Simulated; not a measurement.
# Does relaxation matter for the field gradients of Li2O with phosphorus replacing O?

Start: a supercell of Li2O (antifluorite type, Fm-3m) built from a Materials Project structure (computed, not necessarily an observed phase), with all atoms left at the host's positions.

```cif
data_Li16PO7
_symmetry_space_group_name_H-M 'Fm-3m'
_symmetry_Int_Tables_number 225
_cell_length_a 9.3074
_cell_length_b 9.3074
_cell_length_c 9.3074
_cell_angle_alpha 90.000
_cell_angle_beta 90.000
_cell_angle_gamma 90.000
loop_
_atom_site_label
_atom_site_type_symbol
_atom_site_symmetry_multiplicity
_atom_site_Wyckoff_symbol
_atom_site_fract_x
_atom_site_fract_y
_atom_site_fract_z
Li1 Li 32 f 0.3750 0.3750 0.3750
Li4 Li 32 f 0.8750 0.6250 0.6250
P P 4 a 0.0000 0.0000 0.0000
O18 O 24 d 0.2500 0.2500 0.0000
O24 O 4 b 0.5000 0.5000 0.5000
```

One atom of each set is listed; the run and its k-mesh use a cell of 24 atoms with edges of 6.58, 6.58, 6.58 Å.

Method: Kohn–Sham DFT, PBE, plane waves and PAW, scalar-relativistic, 420 eV cutoff, Γ-centred 4×4×4 k-points, Fermi–Dirac smearing 0.01 eV, cell charge -1.

The largest force at the start is 2.3 eV/Å. Relaxing the ions at fixed cell moves them by 0.152 Å at most (atom 4, Li) and 0.089 Å rms.

```tsv
site	moved (Å)	first shell before	first shell after	V_zz before (10²¹ V/m²)	η before
Li1	0.029	4 O at 2.02 Å	4 O at 1.99–2.02 Å; also 3 Li at 2.26 Å	0.030	0.00
Li4	0.152	3 O at 2.02 Å, 1 P at 2.02 Å	3 O at 1.97 Å, 1 P at 2.17 Å; also 3 Li at 2.26 Å	-0.032	0.00
P	0.000	8 Li at 2.02 Å	8 Li at 2.17 Å	0.00	–
O18	0.000	8 Li at 2.02 Å	8 Li at 1.97–2.02 Å	-1.42	0.11
```

(1) What are V_zz and η after the relaxation?

Results:

(1) 

| site | V_zz after | η after | change of V_zz |
| --- | --- | --- | --- |
| Li1 | 0.044 | 0.00 | +0.01 |
| Li4 | <0.005 | – | +0.03 |
| P | 0.00 | – | 0.00 |
| O18 | -3.44 | 0.29 | -2.02 |

The largest change of V_zz is on O18, from -1.42 to -3.44. In per cent, |V_zz| changes by +142 on O (all sites that start above 0.5). Where |V_zz| stays above 0.1, η moves most on O18, from 0.11 to 0.29. Other sites without a gradient aren't listed.

The defect repeats with the cell of 24 atoms, so it feels its images: sites between two images don't show the values beside a lone defect, and zeros or small values of η there can come from the images' arrangement. A uniform background compensates the cell's charge.
Before: The neighbours have not yet relaxed around the defect (largest force 2.3 eV/Å), so a real crystal will differ.
After: The relaxation keeps the site symmetry m-3m of the start, so the impurity can't leave its site; a start off the site could end lower.

Of two timed runs behind this (inputs of 24 atoms), the shorter took 15 s of wall time and the longer 35 s, on one thread of Intel Xeon Platinum 8488C (Sapphire Rapids). Launch command: `dft run input.yaml --threads 1 --pin off --max-ram 2560MiB --backend cpu --events-out ev --progress --plain --runs-dir out`. The machines were shared with other jobs. The program was a development build.
